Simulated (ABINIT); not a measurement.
NbRh:

```
Rh Nb
1.0
     2.84200    0.00000    0.00000
     0.00000    2.84200    0.00000
     0.00000    0.00000    3.80900
Rh Nb
1 1
Direct
  0.50000 0.50000 0.50000
  0.00000 0.00000 0.00000
```

Base run:

```yaml
Program: ABINIT 10.8.3 (patched build)
Functional: LDA
Potentials_or_basis: JTH PAW PBE v2.0
Cutoff: 517 eV
k_mesh: 9 × 9 × 7
Occupations: fermi-dirac, width 0.05 eV
Spin: no spin polarisation
```

Its results: band gap on the k mesh none (metal or under the smearing width); pressure -5.9 GPa.

**Question.** The run is repeated on the same cell with these changes: functional from LDA to PW91. What comes out?

**Answer.** Band gap on the k mesh none (metal or under the smearing width); pressure 7.1 GPa.

PW91 binds less tightly than LDA, so the same cell stands under more pressure.

Caveats: the PAW data sets were made with another functional, which shifts forces and pressure a little.

Wall times with 2 atoms in the input: LDA single point, 35 s; PW91 single point, 40 s. They ran on one thread of Arm Neoverse V1. Launch command: `abinit run.abi > log 2>&1`. The times give a sense of scale, and aren't a controlled comparison. The hosts were shared, so the times are rough.
